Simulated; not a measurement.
# Mg2Ge (Fm-3m): equation of state with a fit from a Python script

Where is the equilibrium volume of Mg2Ge (Fm-3m), and how stiff is it? The task is an equation of state with a fit, for Mg2Ge (Fm-3m).

The COD entry's cell or inner coordinates are ideal or old and differ from later refinements, so a difference from it is no clean test against experiment.

Computed with an electronic-structure code through its Python package. Level of theory: DFT PBE, plane waves, PAW.

## 1. The structure

The structure is cubic, space group Fm-3m (No. 225). Conventional cell: a = 6.378 Å, b = 6.378 Å, c = 6.378 Å, α = 90.00°, β = 90.00°, γ = 90.00°. Mg (site symmetry -43m) has 4 Ge at 2.76 Å in its first shell of neighbours. Ge (site symmetry m-3m) is surrounded by 8 Mg at 2.76 Å.

No structure file is read: the coordinates are typed or built in the script.

## 2. The code

run_eos.py

```python
"""Equation of state of Mg2Ge."""

import dft
import numpy as np

VECTORS = np.array([
    [0.0, 3.189, 3.189],
    [3.189, 0.0, 3.189],
    [3.189, 3.189, 0.0],
])
SITES = [
    ("Mg", (0.25, 0.25, 0.25)),
    ("Mg", (0.75, 0.75, 0.75)),
    ("Ge", (0.0, 0.0, 0.0)),
]


def crystal_on(cell):
    crystal = dft.Crystal(lattice=dft.Lattice.of(cell))
    for symbol, position in SITES:
        crystal = crystal.atom(symbol, position)
    return crystal


def main() -> None:
    # uniform scaling of the cell
    volumes, energies, pressures = [], [], []
    for scale in np.linspace(0.95, 1.07, 5):
        cell = VECTORS * scale ** (1 / 3)
        calc = (
            crystal_on(cell).calculation()
            .functional(dft.Functional.PBE)
            .pseudopotentials("paw")
            .basis(470)  # a bare number is in eV
            .occupations("fermi_dirac", width=0.15)
            .kpoints(9, 9, 9)
            .stress()  # positive in compression
        )
        report = calc.run().report
        volumes.append(abs(np.linalg.det(cell)) / len(SITES))
        energies.append(report["free_energy_ev"] / len(SITES))
        pressures.append(np.trace(report["stress_gpa"]) / 3)
        print(f"V = {volumes[-1]:8.4f} A^3/atom  F = {energies[-1]:.5f} eV/atom  P = {pressures[-1]:8.3f} GPa")

    # third-order Birch-Murnaghan: a cubic in V^(-2/3)
    x = np.array(volumes) ** (-2 / 3)
    poly = np.polynomial.Polynomial.fit(x, energies, 3).convert()
    roots = poly.deriv().roots()
    x0 = min((r.real for r in roots if abs(r.imag) < 1e-9 and poly.deriv(2)(r.real) > 0), key=lambda r: abs(r - x.mean()))
    v0 = x0 ** -1.5
    b0 = 4 / 9 * poly.deriv(2)(x0) * v0 ** (-7 / 3) * 160.21766
    b1 = 4 + 2 / 3 * x0 * poly.deriv(3)(x0) / poly.deriv(2)(x0)
    print(f"V0 = {v0:.4f} A^3/atom, B0 = {b0:.1f} GPa, dB/dP = {b1:.2f}")


if __name__ == "__main__":
    main()
```

## 3. The input behind the calls

The package turns the script's settings into the engine's input (first run):

```yaml
crystal:
  lattice:
    - [0.0, 3.13493870867558, 3.13493870867558]
    - [3.13493870867558, 0.0, 3.13493870867558]
    - [3.13493870867558, 3.13493870867558, 0.0]
  atoms:
    - { symbol: Mg, position: [0.25, 0.25, 0.25] }
    - { symbol: Mg, position: [0.75, 0.75, 0.75] }
    - { symbol: Ge, position: [0.0, 0.0, 0.0] }
basis:
  ecutwfc: 470.0
kpoints:
  mp_grid:
    grid: [9, 9, 9]
hamiltonian:
  xc: pbe
  pseudopotentials:
    kind: paw
scf:
  occupations:
    method: fermi_dirac
    width: 0.15
output:
  stress: true
```

## 4. The run

Command:

```sh
python run_eos.py
```

Log:

```text
V =  20.5398 A^3/atom  F = -2714.45541 eV/atom  P =    4.114 GPa
V =  21.1884 A^3/atom  F = -2714.46806 eV/atom  P =    2.184 GPa
V =  21.8370 A^3/atom  F = -2714.47347 eV/atom  P =    0.529 GPa
V =  22.4857 A^3/atom  F = -2714.47266 eV/atom  P =   -0.891 GPa
V =  23.1343 A^3/atom  F = -2714.46652 eV/atom  P =   -2.107 GPa
V0 = 22.0669 A^3/atom, B0 = 49.3 GPa, dB/dP = 4.23
```

It took 18 s on 1 thread of Arm Neoverse V1, shared host; peak memory 0.42 GiB.

## 5. What changed from run to run

The engine's inputs for some of the other runs:

Run 2, against run 1:

```diff
@@ -3,3 +3,3 @@
-    - [0.0, 3.13493870867558, 3.13493870867558]
-    - [3.13493870867558, 0.0, 3.13493870867558]
-    - [3.13493870867558, 3.13493870867558, 0.0]
+    - [0.0, 3.1675966705414877, 3.1675966705414877]
+    - [3.1675966705414877, 0.0, 3.1675966705414877]
+    - [3.1675966705414877, 3.1675966705414877, 0.0]
```

Run 3, against run 1:

```diff
@@ -3,3 +3,3 @@
-    - [0.0, 3.13493870867558, 3.13493870867558]
-    - [3.13493870867558, 0.0, 3.13493870867558]
-    - [3.13493870867558, 3.13493870867558, 0.0]
+    - [0.0, 3.1995947622157224, 3.1995947622157224]
+    - [3.1995947622157224, 0.0, 3.1995947622157224]
+    - [3.1995947622157224, 3.1995947622157224, 0.0]
```

Run 5, against run 1:

```diff
@@ -3,3 +3,3 @@
-    - [0.0, 3.13493870867558, 3.13493870867558]
-    - [3.13493870867558, 0.0, 3.13493870867558]
-    - [3.13493870867558, 3.13493870867558, 0.0]
+    - [0.0, 3.2617382893234828, 3.2617382893234828]
+    - [3.2617382893234828, 0.0, 3.2617382893234828]
+    - [3.2617382893234828, 3.2617382893234828, 0.0]
```

## 6. The engine's runs

The 5 runs, in the order started:

```
run  volume (Å³/atom)  energy from run 3 (meV/atom)  pressure (GPa)  SCF cycles  CPU time (s)
  1            20.540                         18.05            4.11           8           3.2
  2            21.188                          5.40            2.18           8           3.3
  3            21.837                          0.00            0.53           8           3.4
  4            22.486                          0.81           -0.89           8           3.7
  5            23.134                          6.94           -2.11           8           3.8
```

Energies are free energies F = E - TS of the smeared occupations. 

## 7. Results

```
                      quantity           value
                 runs compared               5
               range of energy  18.05 meV/atom
lowest point, volume (Å³/atom)          21.837
      equilibrium volume (fit)   22.07 Å³/atom
            bulk modulus (fit)          49 GPa
```

A third-order Birch-Murnaghan fit through the 5 points has its minimum at 22.07 Å³ an atom, 2.1 % above the typed cell, with a bulk modulus of 49 GPa and dB/dP = 4.2. From that minimum the energy rises by 18.4 meV an atom on the compressed side and 7.3 meV on the expanded side. What to keep in mind:
- Of the deposited cell: the entry's cell lengths or inner coordinates differ somewhat from later room-temperature determinations.
- Pressure is positive in compression.
